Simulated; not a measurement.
Crystal: PtSe2 (Sudovikovite).

```
Pt Se
1.0
     3.72400    0.00000    0.00000
    -1.86200    3.22508    0.00000
     0.00000    0.00000    5.06200
Pt Se
1 2
Direct
  0.00000 0.00000 0.00000
  0.66667 0.33333 0.75000
  0.33333 0.66667 0.25000
```

```yaml
Program: an electronic-structure code
Task: relaxation of cell and atoms
Functional: revPBE
Potentials_or_basis: built-in PAW
Cutoff: "420 eV (not typed: the program's choice for these potentials)"
k_mesh: 8 × 8 × 5
Occupations: fermi-dirac, width 0.05 eV
Spin: no spin polarisation
```

At the start: volume 20.27 Å³/atom.

Problem. Where does the relaxation end?

Solution. It ends after 26 steps and the volume is 33.59 Å³/atom (+65.8 %); space group P-3m1 (No. 164, to 0.05 Å).

The path:
```
step  energy change (eV)  largest force (eV/Å)  volume (Å³)
   1              0.0000                0.6267        60.80
   2             -0.1238                0.2443        68.79
   3             -0.1637                0.0500        69.28
   4             -0.1886                0.2013        71.27
   5             -0.1994                0.1667        73.86
   6             -0.2024                0.0044        73.82
   7             -0.2208                0.0090        73.82
   8             -0.2400                0.0494        76.46
   9             -0.2548                0.0365        79.46
  10             -0.2635                0.0207        82.65
  11             -0.2643                0.0006        84.17
  12             -0.2644                0.0008        84.01
  13             -0.2719                0.0029        84.01
  14             -0.2763                0.0006        85.88
  15             -0.2811                0.0205        89.03
  16             -0.2831                0.0031        90.78
  17             -0.2832                0.0513        93.91
  18             -0.2837                0.0041        93.41
  19             -0.2838                0.0012        93.20
  20             -0.2866                0.0002        93.20
  21             -0.2875                0.0001        94.75
  22             -0.2885                0.0223        97.84
  23             -0.2886                0.0030        98.44
  24             -0.2885                0.0240       101.48
  25             -0.2887                0.0028       100.77
  26             -0.2898                0.0033       100.77
```

Final structure:
```
CELL_PARAMETERS angstrom
3.77132 0.00000 0.00000
-1.88566 3.26605 0.00000
0.00000 0.00000 8.18148
ATOMIC_POSITIONS crystal
Pt 0.00000 0.00000 0.00000
Se 0.66667 0.33333 0.84008
Se 0.33333 0.66667 0.15992
```

Caveat: the volume moved by over 15 %; the plane-wave basis is chosen anew once the cell has moved, so the energies of steps on either side of that aren't comparable; the volume moved by +66 % from the deposited cell, more than functionals usually miss; the PAW data sets come from PBE, with cores solved anew for the run's functional, which leaves a small shift of forces and pressure.

The revPBE cell relaxation behind this (3 atoms in its input) took 66 s of wall time on 2 threads of Arm Neoverse V2, with a peak memory of 0.44 GiB. Command: `dft run input.yaml --threads 2 --pin off --max-ram 5120MiB --backend cpu --events-out ev --progress --plain --runs-dir out`. The host was shared, and the program was a development build.
